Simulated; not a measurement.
Stress against strain in C

```xyz
2
Lattice="1.2280 0.7090 3.3470 -1.2280 0.7090 3.3470 0.0000 -1.4180 3.3470" Properties=species:S:1:pos:R:3 pbc="T T T"
C     0.0000    0.0000    1.6467
C     0.0000    0.0000    8.3943
```

Atom numbers follow the list: C1, C2.

Conventional cell: a = 2.456 Å, b = 2.456 Å, c = 10.041 Å, α = 90.00°, β = 90.00°, γ = 120.00°. C (atom 1) is surrounded by 3 C at 1.42 Å.

The cell is COD entry 1200018, as deposited and not checked against the literature; nothing was relaxed. It is an old determination, and later ones may differ.

Level of theory: DFT, PBEsol, all-electron LAPW, scalar-relativistic.

Settings: a Γ-centred 17×17×17 k mesh, Fermi–Dirac smearing of 0.03 eV, basis error target 0.5 meV/atom, no spin polarisation.

The strain is applied along the Cartesian axes of the cell as listed (the other components stay zero). Fractional coordinates are held (clamped ions).

σ is the change of stress from the unstrained cell, whose pressure is 1.11 GPa (positive in compression); in σ tension is positive, so slopes are stress–strain coefficients at that pressure.

Only quantities that a quadratic follows smoothly over the whole series are listed; rougher ones are left out.

```tsv
εxx = εyy	σzz (GPa)	σxx (GPa)
-0.0200	0.05	-28.01
-0.0100	0.02	-13.34
0.0000	0.00	0.00
0.0200	-0.04	23.11
```

Question: Fit the series and read off the stiffness at zero strain.

Answer: Least-squares fits y = p0 + p1 x + p2 x² to the rows give σzz (GPa): p1 = -2.22, p2 = 16; σxx (GPa): p1 = 1280, p2 = -6200. So C13 + C23 = -2 GPa and C11 + C12 = 1278 GPa, for these axes.

Question: One run, at εxx = εyy = 0.0100, is withheld. Predict its row.

Answer: The fits give -0.02, 12.18; the run gave -0.02, 12.12.

Run times: 5 timed runs behind this (inputs of 2 atoms) took 25 to 56 s of wall time each (median 26 s), on one thread of Arm Neoverse V2 or Intel Xeon 6975P-C (Granite Rapids). Launch command: `dft run input.yaml --threads 1 --pin off --max-ram 3072MiB --backend cpu --events-out ev --progress --plain --runs-dir out`. The hosts were shared with other jobs. The program was a development build.
